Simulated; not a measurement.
## Energy, volume and coordination in CdSe2

All numbers below come from DFT PBE, scalar-relativistic, plane waves, PAW. Settings: cutoff 420 eV, Γ-centred meshes spaced at most about 0.3 Å⁻¹, and about 0.25 Å⁻¹ or finer for metals (2π included), Gaussian smearing. No spin polarisation.

These are static total energies at zero pressure. Rows are sorted by volume; energies count from the lowest form computed. Coordination counts Se atoms around Cd (those within 1.25 times the shortest such distance or 1.15 times the sum of covalent radii, 1.27 where that leaves under three; a plus sign parts nearer from farther groups). The table shows 5 of 7 forms computed.

| row | form | source | atoms | coordination | V (Å³/atom) | gap on mesh (eV) | ΔE (meV/atom) |
| --- | --- | --- | --- | --- | --- | --- | --- |
| 1 | R32 | invented | 6 | Cd 6 | 23.7 | 0 | 268 |
| 2 | I4/mmm | invented | 3 | Cd 8+2 | 24.5 | 0 | 386 |
| 3 | I4_1/amd | invented | 6 | Cd 8 | 24.5 | 0 | ? |
| 4 | pyrite type, Pa-3 | Materials Project | 12 | Cd 6 | 25.5 | 0.70 | 0 |
| 5 | R3m | invented | 3 | Cd 6 | 27.3 | 0 | 275 |

The cell of row 3:

```cif
data_structure
_symmetry_space_group_name_H-M 'I4_1/amd:1'
_symmetry_Int_Tables_number 141
_cell_length_a 3.8236
_cell_length_b 3.8236
_cell_length_c 20.1437
_cell_angle_alpha 90.000
_cell_angle_beta 90.000
_cell_angle_gamma 90.000
_cell_volume 294.50
loop_
_atom_site_label
_atom_site_type_symbol
_atom_site_symmetry_multiplicity
_atom_site_Wyckoff_symbol
_atom_site_fract_x
_atom_site_fract_y
_atom_site_fract_z
_atom_site_occupancy
Cd1 Cd 4 a 0.00000 0.00000 0.00000 1
Se1 Se 8 e 0.00000 0.00000 0.43519 1
```

Problem. How far above the lowest form does the open row lie?

Solution. 0.36 eV/atom, which puts it above row 5 and below row 2. Counting Se atoms around Cd, row 3 has Cd 8 and the lowest form (row 4) has Cd 6. Row 3 and the lowest form (row 4) both hold Se–Se pairs.

Materials Project cells can be hypothetical, and an observed structure of this formula, if there is one, may be missing.

For metals, differences of a few meV/atom aren't resolved. No dispersion correction is applied, so the spacing and binding between layers, chains or molecules are poorly described (R3m, I4_1/amd, I4/mmm), and this can change margins and order among such cells. Kohn–Sham gaps at this level usually fall short of measured ones. Cells relaxed within their symmetry can be saddle points. Some candidate types were left out of the draw beforehand, so a known form may be missing.

Pairing alone does not secure a low energy: the I4_1/amd form contains Se–Se pairs, as pyrite does, yet lies 0.36 eV/atom higher and has no gap on the mesh. In pyrite the electron count works out as Cd²⁺ and Se₂²⁻, with the Cd 4d shell full, the pair's π* levels filled and its σ* level empty, which accounts for the gap. In the I4_1/amd cell the coordinates give a pair clearly longer than a normal Se–Se single bond. This lowers σ* and probably lets it overlap the filled Se p bands, so the closed-shell count no longer opens a gap.

Both eight-coordinate forms lie above all the six-coordinate ones, but coordination cannot be the whole explanation, since R32 and R3m share Cd 6 with pyrite and are still far higher in energy. Nor does density decide the order, as three less favourable forms are more compact than pyrite. The ranking compares CdSe2 forms only and leaves open whether pyrite is stable against decomposition into CdSe and selenium.
